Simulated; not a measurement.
A failing elastic run on BiTe

Method: DFT PBEsol, scalar-relativistic, plane waves, PAW.

Launched with:
```bash
dft run input.yaml --threads 1 --pin off --max-ram 3072MiB --backend cpu --events-out ev --progress --plain --runs-dir out
```

Input (bare energies are in eV):
```yaml
crystal:
  lattice:
    - [0.0, 3.2005777449, 3.2005777449]
    - [3.2005777449, 0.0, 3.2005777449]
    - [3.2005777449, 3.2005777449, 0.0]
  atoms:
    - { symbol: Bi, position: [0.0, 0.0, 0.0] }
    - { symbol: Te, position: [0.5, 0.5, 0.5] }
basis:
  ecutwfc: 420
kpoints:
  mp_grid: { grid: [12, 12, 12] }
hamiltonian:
  xc: pbesol
scf:
  occupations: { method: fermi_dirac, width: 0.15 }
  max_iter: 50
output:
  forces: true
  stress: true
  eigenvalues: true
elastic:
  mode: relaxed_ion
  stencil: two_point
  amplitude: 0.15
```

The program ended with:
```
Error: invalid value for `elastic.amplitude`: must be finite and in (0, 0.1); got 0.15
```

Problem. What in the input causes this, and what does a sound run give?

Solution. The cause is strain amplitude 0.15. With this input instead (crystal left out)
```yaml
basis:
  ecutwfc: 420
kpoints:
  mp_grid: { grid: [12, 12, 12] }
hamiltonian:
  xc: pbesol
scf:
  occupations: { method: fermi_dirac, width: 0.15 }
output:
  forces: true
  stress: true
  eigenvalues: true
elastic:
  mode: relaxed_ion
  stencil: two_point
```
the run finishes and gives the elastic coefficients (GPa; two-point stencil, strain 0.002 and ions relaxed unless stated):
```json
{"setting": "reference run", "C11": "116.7", "C12": "21.6", "C44": "-1.5"}
```
In a metal, frequencies and elastic constants depend on the k mesh and the smearing, soft modes and shear constants most. Spin–orbit coupling is left out, which can shift energies with elements as heavy as these.

Cost: 2 runs of about 2.4 core-minutes in all, on Intel Xeon Processor @ 2.50GHz (Skylake/Cascade Lake) (shared hosts).